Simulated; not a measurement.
**What DFT gives for CsHgF₃**

```
Cs Hg F
1.0
     4.57937    0.00000    0.00000
     0.00000    4.57937    0.00000
     0.00000    0.00000    4.57937
Cs Hg F
1 1 3
Cartesian
  0.0000 0.0000 0.0000
  2.2897 2.2897 2.2897
  0.0000 2.2897 2.2897
  2.2897 0.0000 2.2897
  2.2897 2.2897 0.0000
```

Level: PBE, no spin polarisation; 420 eV; 6×6×6 Γ-centred mesh; fermi-dirac occupations (width 0.0537 eV); the program, fixed geometry.

Charges: Bader charges in e: Cs +0.91, Hg +1.25, F -0.72. In the mean Hg gives up most and F takes most.
Band edges: Within 0.7 eV of the edges, the states project mainly on F p (62 %) and Hg d (36 %) below the gap and on Hg s (57 %) and Cs s (20 %) above it.
Formation energy: -1.97 eV an atom against the elements' usual phases (free molecules for gases, crystals otherwise, with no correction for O₂ or N₂), so it is bound against them; other compounds may still compete. Relaxing would lower it.
Stress: The pressure is 3.2 GPa (compression positive), so with the atoms held at these fractions the cell would first expand.
Electronic structure: The gap is 0.67 eV, indirect (the least direct gap found is 2.79 eV).
Contacts: Hg–F at 2.29 Å: least valence density 0.41 e/Å³ and ELF 0.12 there. Cs–F at 3.24 Å: least valence density 0.06 e/Å³ and ELF 0.03 there, a closed-shell (ionic or weak) contact. Both are smooth PAW fields, read partly inside the augmentation spheres.

Origin: a database entry at a rescaled volume. Caveats: no spin-orbit coupling, which can shift this gap by tenths of an eV.

Run time: the run behind this (5 atoms in its input) needed 36 s on one thread (processor not recorded). The program was a development build.
